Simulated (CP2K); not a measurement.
# GaAs (F-43m) in CP2K: notebook, part 3 of 3

CP2K 2026.2. Earlier steps stand in the parts before.

## (5) Single point, PBE+rVV10

gaas_scf.inp reads:

```
&GLOBAL
  PROJECT gaas_scf
  RUN_TYPE ENERGY_FORCE
  PRINT_LEVEL LOW
&END GLOBAL
&FORCE_EVAL
  METHOD QS
  STRESS_TENSOR ANALYTICAL
  &DFT
    BASIS_SET_FILE_NAME BASIS_MOLOPT_UZH
    POTENTIAL_FILE_NAME POTENTIAL_UZH
    &MGRID
      CUTOFF 450
      REL_CUTOFF 60
      NGRIDS 5
    &END MGRID
    &QS
      METHOD GPW
      EPS_DEFAULT 1.0E-10
    &END QS
    &KPOINTS
      SCHEME MONKHORST-PACK 8 8 8
      GAMMA_CENTERED T
      SYMMETRY T
      SYMMETRY_BACKEND SPGLIB
    &END KPOINTS
    &SCF
      SCF_GUESS ATOMIC
      EPS_SCF 1.0E-6
      MAX_SCF 100
      ADDED_MOS 10
      CHOLESKY OFF
      EPS_EIGVAL 1.0E-7
      &DIAGONALIZATION ON
        ALGORITHM STANDARD
      &END DIAGONALIZATION
      &MIXING ON
        METHOD BROYDEN_MIXING
        ALPHA 0.4
        BETA 1.5
        NBUFFER 8
      &END MIXING
      &SMEAR ON
        METHOD FERMI_DIRAC
        ELECTRONIC_TEMPERATURE 580.23
      &END SMEAR
    &END SCF
    &XC
      &XC_FUNCTIONAL
        &GGA_X_PBE
        &END GGA_X_PBE
        &GGA_C_PBE
        &END GGA_C_PBE
      &END XC_FUNCTIONAL
      &VDW_POTENTIAL
        POTENTIAL_TYPE NON_LOCAL
        &NON_LOCAL
          TYPE RVV10
          PARAMETERS 10.0 0.0093
          KERNEL_FILE_NAME rVV10_kernel_table.dat
          CUTOFF 300
        &END NON_LOCAL
      &END VDW_POTENTIAL
    &END XC
    &PRINT
      &KPOINTS ON
      &END KPOINTS
      &MULLIKEN ON
      &END MULLIKEN
      &MO ON
        ENERGIES T
        OCCUPATION_NUMBERS T
        &EACH
          QS_SCF 0
        &END EACH
        ADD_LAST NUMERIC
      &END MO
      &LOWDIN ON
      &END LOWDIN
      &HIRSHFELD ON
        SHAPE_FUNCTION DENSITY
      &END HIRSHFELD
    &END PRINT
  &END DFT
  &SUBSYS
    &CELL
      A 3.9977696088 0.0000000000 0.0000000000
      B 1.9988848044 3.4621700397 0.0000000000
      C 1.9988848044 1.1540566799 3.2641652169
      PERIODIC XYZ
    &END CELL
    &COORD
      SCALED
      As  0.7500000000 0.7500000000 0.7500000000
      Ga  0.0000000000 0.0000000000 0.0000000000
    &END COORD
    &KIND As
      BASIS_SET TZVP-MOLOPT-PBE-GTH-q5
      POTENTIAL GTH-PBE-q5
    &END KIND
    &KIND Ga
      BASIS_SET TZVP-MOLOPT-PBE-GTH-q13
      POTENTIAL GTH-PBE-q13
    &END KIND
    &PRINT
      &ATOMIC_COORDINATES ON
      &END ATOMIC_COORDINATES
      &CELL ON
      &END CELL
    &END PRINT
  &END SUBSYS
  &PRINT
    &FORCES ON
    &END FORCES
    &STRESS_TENSOR ON
    &END STRESS_TENSOR
  &END PRINT
&END FORCE_EVAL
```

Command:

```bash
$ OMP_NUM_THREADS=1 cp2k.psmp -i gaas_scf.inp -o gaas_scf.out
```

Hardware: 1 thread of Arm Neoverse V1, shared host.

It converged, with:

```
Free energy            : -2201.6576 eV
Pressure               : 3.2 GPa
Band gap on the k mesh : 0.46 eV, direct
Mulliken charges       : As +0.37; Ga -0.37 e
Hirshfeld charges      : As -0.13; Ga +0.13 e
```

Levels at points of the mesh, in eV from the valence-band top:
```
           k point  band 7  band 8  band 9  band 10  band 11  band 12
(0.00, 0.00, 0.00)    0.00    0.00    0.00     0.46     3.72     3.72
(0.00, 0.00, 0.50)   -6.69   -1.15   -1.15     0.94     4.63     4.63
(0.00, 0.50, 0.50)   -6.86   -2.70   -2.70     1.38     1.61    10.20
```

Caveat: Mulliken charges move with the basis; the basis of atomic orbitals isn't converged, which shifts pressures, moduli and gaps.

## (6) Single point, PBE+D3(BJ)+ATM

Changes to gaas_scf.inp since step 5:

```diff
@@ -55,9 +55,11 @@
       &VDW_POTENTIAL
-        POTENTIAL_TYPE NON_LOCAL
-        &NON_LOCAL
-          TYPE RVV10
-          PARAMETERS 10.0 0.0093
-          KERNEL_FILE_NAME rVV10_kernel_table.dat
-          CUTOFF 300
-        &END NON_LOCAL
+        POTENTIAL_TYPE PAIR_POTENTIAL
+        &PAIR_POTENTIAL
+          TYPE DFTD3(BJ)
+          REFERENCE_FUNCTIONAL PBE
+          PARAMETER_FILE_NAME dftd3.dat
+          R_CUTOFF 20
+          CALCULATE_C9_TERM T
+          REFERENCE_C9_TERM T
+        &END PAIR_POTENTIAL
       &END VDW_POTENTIAL
```

Potentials or basis: POTENTIAL_UZH As GTH-PBE-q5, Ga GTH-PBE-q13; TZVP-MOLOPT-PBE-GTH basis.

Command:

```bash
$ OMP_NUM_THREADS=1 cp2k.psmp -i gaas_scf.inp -o gaas_scf.out
```

It converged, with:

```
Free energy            : -2202.8969 eV
Pressure               : 1.6 GPa
Band gap on the k mesh : 0.48 eV, direct
Mulliken charges       : As +0.34; Ga -0.34 e
Hirshfeld charges      : As -0.13; Ga +0.13 e
```

Levels at points of the mesh, in eV from the valence-band top:
```
           k point  band 5  band 6  band 7  band 8  band 9  band 10  band 11  band 12  band 13  band 14
(0.00, 0.00, 0.00)  -14.79  -12.75    0.00    0.00    0.00     0.48     3.73     3.73     3.73     9.15
(0.00, 0.00, 0.50)  -14.79  -10.99   -6.67   -1.15   -1.15     0.97     4.66     4.66     7.94    10.87
(0.00, 0.50, 0.50)  -14.78  -10.25   -6.85   -2.69   -2.69     1.46     1.66    10.21    10.21    11.02
```

Caveat: Mulliken charges move with the basis; the basis of atomic orbitals isn't converged, which shifts pressures, moduli and gaps; the run breaks the cell's symmetry a little.

## (7) Overview

| level | cutoff radius of the dispersion sum (A) | cutoff of the non-local correlation (Ry) | gap on the mesh (eV) | pressure (GPa) |
| --- | --- | --- | --- | --- |
| PBE+D3 | 20 | - | 0.48 | 2.5 |
| PBE+D3(BJ) | 20 | - | 0.48 | 1.5 |
| PBE+D4 | 20 | - | 0.48 | 0.9 |
| PBE+rVV10 | - | 300 | 0.46 | 3.2 |
| PBE+D3(BJ)+ATM | 20 | - | 0.48 | 1.6 |

Alike in all rows: task single point; potentials or basis POTENTIAL_UZH As GTH-PBE-q5, Ga GTH-PBE-q13; TZVP-MOLOPT-PBE-GTH basis; no spin polarisation; cell as given; k mesh 8 × 8 × 8; smearing fermi-dirac 0.05 eV.

Caveats: the basis of atomic orbitals isn't converged, which shifts pressures, moduli and gaps; the run breaks the cell's symmetry a little (some runs).

Absolute energies hang on the potentials; compare differences alone.

## (8) Comparison with measurements

Step 2. Against the measured gap of GaAs, 1.418 eV (direct; 300 K; “Evidence of valence band perturbations in GaAsN/GaAs(001): A combined variable-angle spectroscopic ellipsometry and modulated photoreflectance investigation”, 2008, arxiv:0805.2212), the calculated 0.48 eV is off by -0.94 eV. 3 values of this kind are on record (1.412 to 1.51 eV); this one was drawn at random among those near their median, those with a stated uncertainty first. Spin-orbit coupling on As, Ga is left out. The value is that of PBE+D3 in an atomic basis (POTENTIAL_UZH As GTH-PBE-q5, Ga GTH-PBE-q13; TZVP-MOLOPT-PBE-GTH basis), whose error adds to the functional's, on a finite k mesh, which can miss the band edges, without temperature or zero-point motion. Semilocal functionals fall short of measured gaps as a rule.

Step 3. Against the measured gap of GaAs, 1.412 eV (direct; 300 K; “Evidence of valence band perturbations in GaAsN/GaAs(001): A combined variable-angle spectroscopic ellipsometry and modulated photoreflectance investigation”, 2008, arxiv:0805.2212), the calculated 0.48 eV is off by -0.93 eV. 3 values of this kind are on record (1.412 to 1.51 eV); this one was drawn at random among those near their median, those with a stated uncertainty first. Spin-orbit coupling on As, Ga is left out. The value is that of PBE+D3(BJ) in an atomic basis (POTENTIAL_UZH As GTH-PBE-q5, Ga GTH-PBE-q13; TZVP-MOLOPT-PBE-GTH basis), whose error adds to the functional's, on a finite k mesh, which can miss the band edges, without temperature or zero-point motion. Semilocal functionals fall short of measured gaps as a rule.

Step 4. Measured gap of GaAs: 1.418 eV (direct; 300 K; “Evidence of valence band perturbations in GaAsN/GaAs(001): A combined variable-angle spectroscopic ellipsometry and modulated photoreflectance investigation”, 2008, arxiv:0805.2212). This calculation gives 0.48 eV (-0.94 eV). 3 values of this kind are on record (1.412 to 1.51 eV); this one was drawn at random among those near their median, those with a stated uncertainty first. Spin-orbit coupling on As, Ga is left out. The value is that of PBE+D4 in an atomic basis (POTENTIAL_UZH As GTH-PBE-q5, Ga GTH-PBE-q13; TZVP-MOLOPT-PBE-GTH basis), whose error adds to the functional's, on a finite k mesh, which can miss the band edges, without temperature or zero-point motion. Semilocal functionals fall short of measured gaps as a rule.

Step 5. A measured gap of GaAs is 1.412 eV (direct; 300 K; “Evidence of valence band perturbations in GaAsN/GaAs(001): A combined variable-angle spectroscopic ellipsometry and modulated photoreflectance investigation”, 2008, arxiv:0805.2212); the calculated 0.46 eV misses it by -0.95 eV. 3 values of this kind are on record (1.412 to 1.51 eV); this one was drawn at random among those near their median, those with a stated uncertainty first. Spin-orbit coupling on As, Ga is left out. The value is that of PBE+rVV10 in an atomic basis (POTENTIAL_UZH As GTH-PBE-q5, Ga GTH-PBE-q13; TZVP-MOLOPT-PBE-GTH basis), whose error adds to the functional's, on a finite k mesh, which can miss the band edges, without temperature or zero-point motion. Semilocal functionals fall short of measured gaps as a rule.

Step 6. Measured gap of GaAs: 1.412 eV (direct; 300 K; “Evidence of valence band perturbations in GaAsN/GaAs(001): A combined variable-angle spectroscopic ellipsometry and modulated photoreflectance investigation”, 2008, arxiv:0805.2212). This calculation gives 0.48 eV (-0.93 eV). 3 values of this kind are on record (1.412 to 1.51 eV); this one was drawn at random among those near their median, those with a stated uncertainty first. Spin-orbit coupling on As, Ga is left out. The value is that of PBE+D3(BJ)+ATM in an atomic basis (POTENTIAL_UZH As GTH-PBE-q5, Ga GTH-PBE-q13; TZVP-MOLOPT-PBE-GTH basis), whose error adds to the functional's, on a finite k mesh, which can miss the band edges, without temperature or zero-point motion. Semilocal functionals fall short of measured gaps as a rule.
